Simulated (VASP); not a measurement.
Crystal: TiPbO3.

```
Pb Ti O
1.0
     3.96905    0.00000    0.00000
     0.00000    3.96905    0.00000
     0.00000    0.00000    3.96905
Pb Ti O
1 1 3
Direct
  0.00000 0.00000 0.00000
  0.50000 0.50000 0.50000
  0.00000 0.50000 0.50000
  0.50000 0.50000 0.00000
  0.50000 0.00000 0.50000
```

Measurements of this composition are mostly on another form, of space group No. 99.

Base run:

| Property | Result |
| --- | --- |
| Program | VASP 6.6.1 |
| Functional | BLYP |
| Potentials or basis | VASP PAW PBE potentials, release 64 (Pb_d, Ti_sv, O) |
| Cutoff | 520 eV |
| k mesh | 7 × 7 × 7 |
| Occupations | fermi-dirac, width 0.05 eV |
| Spin | no spin polarisation |

Its results: band gap on the k mesh 1.85 eV, indirect (least direct gap 1.85 eV); pressure 5.6 GPa.

Q: The run is repeated on the same cell with these changes: functional from BLYP to RPBE. What comes out?

A: Band gap on the k mesh 1.86 eV, indirect (least direct gap 1.86 eV); pressure 4.2 GPa.

Caveats: the PAW data sets were made with another functional, which shifts forces and pressure a little; spin-orbit coupling is left out, which as a rule narrows the gap of such compounds by several tenths of an eV; the mesh misses the band edges, which the band path finds closer together.

Wall-clock times with 5 atoms in the input: RPBE band structure, 2.1 min; BLYP band structure, 2.2 min. They ran on one MPI rank of Intel Xeon Platinum 8488C (Sapphire Rapids). Launch command: `mpirun -np 1 vasp_std > vasp.out`. The times give a sense of scale, and aren't a controlled comparison. The hosts were shared with other jobs.
